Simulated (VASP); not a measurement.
This VASP 6.6.1 run on NiO2 needs a look.

The input run.py:

```python
from ase.calculators.vasp import Vasp
from ase.eos import EquationOfState
from ase.io import Trajectory
from ase.io import read
from ase.units import GPa

atoms = read('POSCAR')
atoms.set_initial_magnetic_moments([1.0, -1.0, 0.0, 0.0, 0.0, 0.0])
calc = Vasp(
    directory='calc',
    xc='revpbe',
    pp='PBE',
    setups='recommended',
    prec='Accurate',
    encut=520,
    ediff=1e-06,
    ismear=0,
    sigma=3.0,
    lreal=False,
    lasph=True,
    nelm=74,
    algo='Fast',
    isif=2,
    lwave=False,
    lcharg=False,
    ispin=2,
    lorbit=11,
    lmaxmix=4,
    ldautype=2,
    ldauprint=1,
    ivdw=11,
    ldau_luj={'Ni': {'L': 2, 'U': 1, 'J': 0}},
    kpts=[10, 6, 6],
    gamma=True,
)
atoms.calc = calc
cell = atoms.cell.copy()
volumes, energies = [], []
traj = Trajectory('eos.traj', 'w')
for x in [0.94, 0.96, 0.98, 1.0, 1.02, 1.04, 1.06]:
    atoms.set_cell(cell * x ** (1 / 3), scale_atoms=True)
    volumes.append(atoms.get_volume())
    energies.append(atoms.get_potential_energy())
    traj.write(atoms)
    print(f'{x:5.2f} {volumes[-1]:12.5f} {energies[-1]:14.6f}')

v0, e0, B = EquationOfState(volumes, energies, eos='murnaghan').fit()
print(f'V0 = {v0:.4f} A^3, E0 = {e0:.6f} eV, B = {B / GPa:.2f} GPa')
```

The input POSCAR:

```
NiO2
1.0
    1.3680060000      2.4069020000     -0.0129570000
   -4.1608400000      2.4397100000     -0.0409910000
    0.0231300000     -0.0380410000      4.6931340000
Ni O
2 4
Direct
    0.0000000000      0.0000000000      0.5000000000
    0.5000000000      0.5000000000      0.5000000000
    0.5000000000      0.1666666667      0.2939610000
    0.0000000000      0.6666666667      0.2939610000
    0.5000000000      0.8333333333      0.7060390000
    0.0000000000      0.3333333333      0.7060390000
```

Potentials or basis: VASP PAW PBE potentials, release 64 (Ni, O).

The run is started by

```console
$ python run.py
```

Output:

```text
0.94     58.89877     -31.797802
 0.96     60.15194     -31.990332
 0.98     61.40510     -32.146240
 1.00     62.65827     -32.269485
```

OUTCAR:

```text
ENCUT = 520.000000
[... 345 lines left out ...]
  o =  0.8609  v = -0.5675 -0.4167  0.0037  0.4195  0.5730  0.0000  0.0000  0.0000  0.0000  0.0000      0.0000  0.0000  0.0000  0.0000  0.0000  0.0000  0.0000  0.0000  0.0000  0.0000
```

Question: Diagnose the run.

Answer: The calculation hadn't finished when its time ran out. The input holds a flaw that was put in on purpose: smearing far too wide (ISMEAR = 0; SIGMA = 3).

The revPBE+D3+U equation of state behind this (6 atoms in its input) was stopped at its time limit after 30 min of wall time on one MPI rank of Intel Xeon Platinum 8488C (Sapphire Rapids). The host was shared, so the time is rough.
